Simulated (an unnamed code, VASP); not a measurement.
Two plane-wave programs on NiO2

Contents of INCAR:

```
PREC = Accurate ; ENCUT = 520
EDIFF = 1E-7 ; ISMEAR = -1
SIGMA = 0.05 ; LREAL = F
LASPH = T ; NELM = 100
ALGO = Fast ; ISIF = 2
LWAVE = F ; LCHARG = F
LNONCOLLINEAR = T ; MAGMOM = 0 0 1 0 0 -1 0 0 0 0 0 0 0 0 0 0 0 0
LORBIT = 11 ; LMAXMIX = 4
LDAU = T ; LDAUTYPE = 2
LDAUL = 2 -1 ; LDAUU = 6 0
LDAUJ = 0 0 ; LDAUPRINT = 1
GGA = PE
```

The input KPOINTS:

```
Automatic mesh
0
Gamma
  7 4 5
```

The input POSCAR:

```
NiO2
1.0
    1.3993909325      2.4238161948      0.0000000000
   -4.1981727975      2.4238161948      0.0000000000
    0.0000000000      0.0000000000      4.6182730000
Ni O
2 4
Direct
    0.0000000000      0.0000000000      0.5000000000
    0.5000000000      0.5000000000      0.5000000000
    0.5000000000      0.1666666667      0.2939610000
    0.0000000000      0.6666666667      0.2939610000
    0.5000000000      0.8333333333      0.7060390000
    0.0000000000      0.3333333333      0.7060390000
```

File input.yaml:

```yaml
crystal:
  lattice:
    - [1.3993909325, 2.4238161948, 0.0]
    - [-4.1981727975, 2.4238161948, 0.0]
    - [0.0, 0.0, 4.618273]
  atoms:
    - { symbol: Ni, position: [0.0, 0.0, 0.5], spin: 1.0, spin_axis: [0.0, 0.0, 1.0] }
    - { symbol: Ni, position: [0.5, 0.5, 0.5], spin: 1.0, spin_axis: [0.0, 0.0, -1.0] }
    - { symbol: O, position: [0.5, 0.1666666667, 0.293961] }
    - { symbol: O, position: [0.0, 0.6666666667, 0.293961] }
    - { symbol: O, position: [0.5, 0.8333333333, 0.706039] }
    - { symbol: O, position: [0.0, 0.3333333333, 0.706039] }
hamiltonian:
  xc: pbe
  pseudopotentials: { kind: paw }
  hubbard: { sites: [{ species: Ni, l: d, u_eff: 6.0 }] }
magnetization:
  noncollinear: true
  spin_orbit: false
kpoints:
  mp_grid: { grid: [7, 4, 5] }
scf:
  occupations: { method: fermi_dirac, width: 0.05 }
output:
  forces: true
  stress: true
  eigenvalues: true
```

The cell comes from a database or a generator and needn't be the stable form of this composition.

Alike in both runs: task single point; functional PBE; k mesh 7 × 4 × 5; occupations fermi-dirac, width 0.05 eV; non-collinear spin, antiferromagnetic start; Hubbard terms Ni d U = 6 eV.

|  | VASP | unnamed code |
| --- | --- | --- |
| version | VASP 6.6.1 | unnamed code |
| potentials or method | VASP PAW PBE potentials, release 64 (Ni, O) | unnamed-code PAW |
| plane-wave cutoff (eV) | 520 | 420 |
| valence electrons in the cell | 44 | 60 |

The unnamed code gave:

| Item | Value |
| --- | --- |
| gap on the k mesh at the Fermi level (eV) | 1.41 |
| least direct gap on the mesh (eV) | 1.57 |
| pressure (GPa) | 3.7 |
| largest component of the traceless stress (GPa) | 0.48 |
| rms of the force components (eV/Å) | 0.069 |
| net moment per atom (μB) | 0.00 |

Q: Estimate VASP's values.

A: gap on the k mesh at the Fermi level (eV): 1.28; least direct gap on the mesh (eV): 1.44; pressure (GPa): -4.5; largest component of the traceless stress (GPa): 2.37; rms of the force components (eV/Å): 0.182; net moment per atom (μB): 0.00.

The programs project onto different local orbitals, so the same U acts differently. Atom by atom the forces differ by 0.251 eV/Å (rms over components). The two sets of potentials don't hold the same shells in valence.

Caveats: an odd mesh through Γ misses points on the zone boundary, where band edges often lie (VASP); the magnetic or orbital state may not be the lowest (unnamed code); odd divisions of the mesh miss points on the zone boundary, where band edges often lie, so the gap on the mesh can be too wide (unnamed code); the pressure holds a Pulay correction of +0.9 GPa for the finite cutoff (unnamed code); the starting moments weren't kept (unnamed code). The state reached can hang on the start; a lower one may exist.

Time and hardware:

- unnamed code: 33 s of wall time on 2 threads of an Arm Neoverse V1, started by `dft run input.yaml --threads 2 --pin off --max-ram 5632MiB --backend cpu --events-out ev --progress --plain --runs-dir out`.

Each run was timed once on a host shared with other jobs, which can slow it. A run may also have computed things that aren't shown. The unnamed code was a development build. These times show the scale of the cost.
